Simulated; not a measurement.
## CoN (F-43m): electronic heat capacity and spin susceptibility from the density of states

Theory: DFT PBE, scalar-relativistic, plane waves, PAW.

Cutoff 420 eV; k points 18×18×18 on the computed 2-atom cell (Γ-centred); Gaussian smearing, width 0.10 eV; no spin polarisation.

Relaxed cell: F-43m, a = 4.248 Å, b = 4.248 Å, c = 4.248 Å, α = 90.00°, β = 90.00°, γ = 90.00°, 2 atoms in the primitive cell. Whether it is the stable form of this composition wasn't checked.

The density of states at the Fermi level is 1.504 states/eV in the cell of 2 atoms (1 formula unit; both spins, tetrahedra on a 27×27×27 mesh).

**Question.** What Sommerfeld coefficient and Pauli susceptibility does this give?

**Answer.** Per formula unit N(E_F) = 1.504 states/eV. γ = (π²/3) k_B² N(E_F) N_A = 2.357 mJ/(mol K²) per state/eV, so γ = 3.5 mJ/(mol K²), a mole of formula units. χ_P = μ_B² N(E_F) N_A = 3.23×10⁻⁵ emu/mol per state/eV gives 4.9×10⁻⁵ emu/mol. This is the bare band result: a measured γ of the same phase is as a rule larger by a factor 1 + λ from phonons and spin fluctuations, the spin part of χ is larger by the Stoner factor, and a measured χ also holds orbital and core terms. N(E_F) at one energy is sensitive to the mesh where the density of states has sharp peaks.

Spin polarisation was left out, and a magnetic state may lie lower.

A ferromagnetic start lost its moments in a first run, so spin was left out; other magnetic orders weren't tried.

Cost: 1 run of about 0.61 core-minutes, on Arm Neoverse V1 (shared hosts).